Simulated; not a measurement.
## GdSi2Ni: what a change of scf.occupations.method does

Level of theory: PBE, collinear spin, scalar-relativistic; plane waves to 420 eV (PAW set soft_2), k-mesh 8×8×8. These are the settings of the reference run.

Cell:

```xyz
8
Lattice="2.0246 -8.2029 0.0000 2.0246 8.2029 0.0000 0.0000 0.0000 4.0027" Properties=species:S:1:pos:R:3 pbc="T T T"
Gd    2.0246   -6.4647    3.0020
Gd    2.0246    6.4647    1.0007
Ni    2.0246   -2.9378    3.0020
Ni    2.0246    2.9378    1.0007
Si    2.0246   -0.6613    3.0020
Si    2.0246    0.6613    1.0007
Si    2.0246    4.1072    3.0020
Si    2.0246   -4.1072    1.0007
```

The reference run of this cell is solved again as a single point with these keys changed:

| key | reference run | changed run |
| --- | --- | --- |
| scf.occupations.method | gaussian | methfessel_paxton |

Problem. How does the changed run end?

Solution. 

| quantity | reference run | changed run |
| --- | --- | --- |
| energy, changed less reference (meV an atom) | 0 | 0.0 |
| pressure (GPa) | 0.0 | 0.0 |
| largest force (eV/Å) | 0.00 | 0.00 |
| gap on the mesh (eV) | 0.00 | 0.00 |
| moment of the cell (μB) | 14.00 | 13.98 |

The results hardly move, so this setting matters little here. It took 19 iterations.

Caveats: the reference run: Gd without a U keeps its half-filled shell, but its 4f levels lie too near the Fermi level; the reference run: open f or d shells may hold a state above the lowest; a single point, atoms not relaxed again.

Of two timed runs behind this (inputs of 8 atoms), the shorter took 39 s of wall time and the longer 2.4 min, on 8 threads of Arm Neoverse V1. Of these: PBE cell relaxation, 2.4 min. Launch command: `dft run input.yaml --threads 8 --pin off --max-ram 14336MiB --backend cpu --events-out ev --progress --plain --runs-dir out`. The hosts were shared with other jobs. The program was a development build.
